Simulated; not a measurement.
## WO₃, relaxation

Input:

```yaml
crystal:
  lattice:
    - [5.63203896, 0.0, 0.0]
    - [0.0, 5.63203896, 0.0]
    - [0.0, 0.0, 3.79488771]
  atoms:
    - { symbol: O, position: [0.25, 0.25, 0.478] }
    - { symbol: O, position: [0.75, 0.75, 0.522] }
    - { symbol: W, position: [0.25, 0.25, 0.9271] }
    - { symbol: W, position: [0.75, 0.75, 0.0729] }
    - { symbol: O, position: [0.0, 0.0, 0.0] }
    - { symbol: O, position: [0.5, 0.0, 0.0] }
    - { symbol: O, position: [0.5, 0.5, 0.0] }
    - { symbol: O, position: [0.0, 0.5, 0.0] }
  symmetry: { tolerance: 0.0003 }
kpoints:
  mp_grid: { grid: [5, 5, 7], shift: [0, 0, 0] }
magnetization:
  spin_polarized: false
scf:
  occupations: { method: fermi_dirac, width: 0.0734 }
  lower_state_search: "off"
hamiltonian:
  pseudopotentials: { kind: paw }
  xc: r2scan
basis:
  ecutwfc: 500
  fft_grid_basis: typed
relax:
  max_steps: 60
  cell: { p_target: 20.0 }
output:
  forces: true
  stress: true
  eigenvalues: true
  bader: true
  populations: true
  elf: true
  write_potential: true
  volumetric_format: npy
  dos:
    e_range: [-12, 8]
    de: 0.05
    projected: { site_lists: { O: [O], W: [W] } }
checkpoint:
  read: saved_state
```

Run with:

```bash
dft run input.yaml --threads 2 --pin off --max-ram 3584MiB --backend cpu --events-out ev --progress --plain --runs-dir out
```

Origin of the cell: a database entry, scaled a little.

The saved state is a converged single point of the same cell.

Steps («new basis» is an SCF on plane waves selected anew at the same cell):

| step | ΔH (meV/atom) | max force component (eV/Å) | P (GPa) | volume (Å³) | SCF iterations | step was |
| --- | --- | --- | --- | --- | --- | --- |
| 1 | 0.0 | 3.084 | -15.06 | 120.37 | 7 | accepted |
| 2 | -362.0 | 1.587 | 5.58 | 107.82 | 8 | accepted |
| 3 | -408.8 | 1.148 | 29.89 | 99.17 | 8 | accepted |
| 4 | -425.3 | 0.188 | 18.55 | 102.33 | 7 | accepted |
| 5 | -424.7 | 0.644 | 21.00 | 101.53 | 7 | rejected |
| 6 | -426.2 | 0.042 | 19.91 | 101.92 | 10 | accepted |
| 7 | -426.2 | 0.004 | 20.02 | 101.87 | 4 | accepted |
| 8 | -426.2 | 0.000 | 20.00 | 101.88 | 4 | accepted |
| 9 | -424.5 | 0.001 | 20.05 | 101.88 | 8 | new basis |
| 10 | -424.5 | 0.000 | 20.00 | 101.90 | 4 | accepted |
| 11 | -424.5 | 0.000 | 20.00 | 101.90 | 4 | new basis |

Before:

Space group P4/nmm (No. 129); the run's cell has a = 5.632 Å, b = 5.632 Å, c = 3.795 Å, α = 90.00°, β = 90.00°, γ = 90.00°. Shortest distances: O–W 1.70 Å, O–O 2.69 Å.

After:

Space group P4/nmm (No. 129); the run's cell has a = 5.177 Å, b = 5.177 Å, c = 3.802 Å, α = 90.00°, β = 90.00°, γ = 90.00°. Shortest distances: O–W 1.73 Å, O–O 2.56 Å.

```
CELL_PARAMETERS angstrom
5.17717 0.00000 0.00000
0.00000 5.17717 0.00000
0.00000 0.00000 3.80164
ATOMIC_POSITIONS crystal
O 0.25000 0.25000 0.46915
O 0.75000 0.75000 0.53085
W 0.25000 0.25000 0.92514
W 0.75000 0.75000 0.07486
O 0.00000 0.00000 0.00000
O 0.50000 0.00000 0.00000
O 0.50000 0.50000 0.00000
O 0.00000 0.50000 0.00000
```

```
Enthalpy lowered by     : 424.5 meV/atom
Volume change           : -15.35 %
Final pressure          : 20.00 GPa
Relaxation steps listed : 11
```

Caveats: no spin-orbit coupling, though heavy elements are present; the database entry stands far from equilibrium and may be faulty; the relaxation held the start's symmetry, so the end may be a saddle point.

The run took 2.8 min on 2 threads of Arm Neoverse V1, on a shared host, peak memory 0.71 GiB, from a saved density.
